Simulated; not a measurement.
**EuAl4 (I4/mmm): equation of state**

An exercise on one series of results from a longer session: the logs are not shown, and one member is left open.

Method: DFT PBE+U (U_eff = 6 eV on Eu 4f), scalar-relativistic, plane waves, PAW.

These runs use a low cutoff (300 eV) and a coarse mesh on purpose, to show what cheap settings give: their numbers aren't properties of the material.

### Starting point

The structure is tetragonal, space group I4/mmm (No. 139). Conventional cell: a = 4.400 Å, b = 4.400 Å, c = 11.246 Å, α = 90.00°, β = 90.00°, γ = 90.00°. Eu (site symmetry 4/mmm) is surrounded by 16 Al at 3.37 to 3.57 Å. Around Al (site symmetry -4m2) lie 4 Al at 2.67 Å. Around Al (site symmetry 4mm) lie 5 Al at 2.59 to 2.67 Å.

As a file:

```
CELL_PARAMETERS angstrom
2.19917 -2.19917 -5.62312
2.19917 -2.19917 5.62312
-4.40179 -4.40179 0.00000
ATOMIC_POSITIONS crystal
Eu 0.00000 0.00000 0.00000
Al 0.50000 0.00000 0.75000
Al 0.00000 0.50000 0.75000
Al 0.38500 0.61500 0.00000
Al 0.61500 0.38500 0.00000
Eu 0.50000 0.50000 0.50000
Al 0.00000 0.50000 0.25000
Al 0.50000 0.00000 0.25000
Al 0.88500 0.11500 0.50000
Al 0.11500 0.88500 0.50000
```

This cell comes from an earlier session at PBE+U (U_eff = 6 eV on Eu 4f): 21.773 Å³/atom at 0.00 GPa, on a 4×4×4 mesh. The large moments point both ways and cancel.

Volume factors to run: 0.980, 1.020, 0.960, 1.040.

Set-up of the first run:

File input.yaml:

```yaml
crystal:
  lattice:
    - [2.1844129129, -2.1844129129, -5.5853766986]
    - [2.1844129129, -2.1844129129, 5.5853766986]
    - [-4.3722464775, -4.3722464775, 0.0]
  atoms:
    - { symbol: Eu, position: [0.0, 0.0, 0.0], spin: 7.64 }
    - { symbol: Al, position: [-0.5, 0.0, -0.2500000008] }
    - { symbol: Al, position: [0.0, 0.5, -0.2500000008] }
    - { symbol: Al, position: [-0.6149951567, 0.6149951567, 0.0] }
    - { symbol: Al, position: [-0.3850048433, 0.3850048433, 0.0] }
    - { symbol: Eu, position: [0.5, 0.5, 0.5], spin: -7.64 }
    - { symbol: Al, position: [0.0, 0.5, 0.2500000008] }
    - { symbol: Al, position: [0.5, 1.0, 0.2500000008] }
    - { symbol: Al, position: [-0.1149951568, 1.1149951568, 0.5] }
    - { symbol: Al, position: [0.1149951568, 0.8850048432, 0.5] }
basis:
  ecutwfc: 300
  ecutrho_ratio: 4
kpoints:
  mp_grid: { grid: [4, 4, 4] }
hamiltonian:
  xc: pbe
  hubbard:
    sites:
      - { species: Eu, l: f, u_eff: 6.0, starting_ns: start.occupation_matrices }
    ns_hold: { iters: 6 }
scf:
  occupations: { method: gaussian, width: 0.05 }
  lower_state_search: "off"
output:
  forces: true
  stress: true
  eigenvalues: true
  populations: true
magnetization:
  spin_polarized: true
relax:
  f_tol: 0.01
  max_steps: 40
  cell: { stress_tol: 0.1, fix: [volume] }
```

start.occupation_matrices holds the open shells' occupation matrices from the neighbouring geometry.

On the command line:

```console
> dft run input.yaml --threads 4 --pin off --max-ram 10240MiB --backend cpu --events-out ev --progress --plain --runs-dir out
```

Steps of the session up to this table: Scaling the volume by 0.980; Volume × 1.020; At 0.960 of the relaxed volume; At 1.040 of the relaxed volume.

One of the session's tables, all rows but one given; the rest of the session is left out.

It belongs to the step «Energy and pressure against volume». 

```
volume (Å³/atom)  energy (meV/atom)  pressure (GPa)  moment of atom 1 (μB)
          20.902               6.49            2.41                   6.93
          21.338                  ?               ?                      ?
          21.773               0.00            0.00                   6.95
          22.209               1.27           -1.03                   6.95
          22.644               5.39           -1.97                   6.96
```

Estimate the missing values for volume (Å³/atom) = 21.338.

Worked estimate for «energy (meV/atom)». A straight line through the neighbours (20.902, 6.49) and (21.773, 0.00) gives 6.49 + (0.00 − 6.49) × (21.338 − 20.902) / (21.773 − 20.902) = 3.24; a parabola fitted to 3 rows on both sides gives 1.74.

**Answer.** energy (meV/atom): 1.53; pressure (GPa): 1.15; moment of atom 1 (μB): 6.94. In «energy (meV/atom)» the line misses by +1.71 and the parabola by +0.21.

To keep in mind: Warnings in the runs' records: filled band counts differ across k points, cutoff below recommended, anti translation declined, stability check not made.

Cost: 5 of the runs behind this (inputs of 10 atoms) took 19 to 36 s of wall time each (median 29 s), on 4 threads of Arm Neoverse V1. The hosts were shared, and the program was a development build.
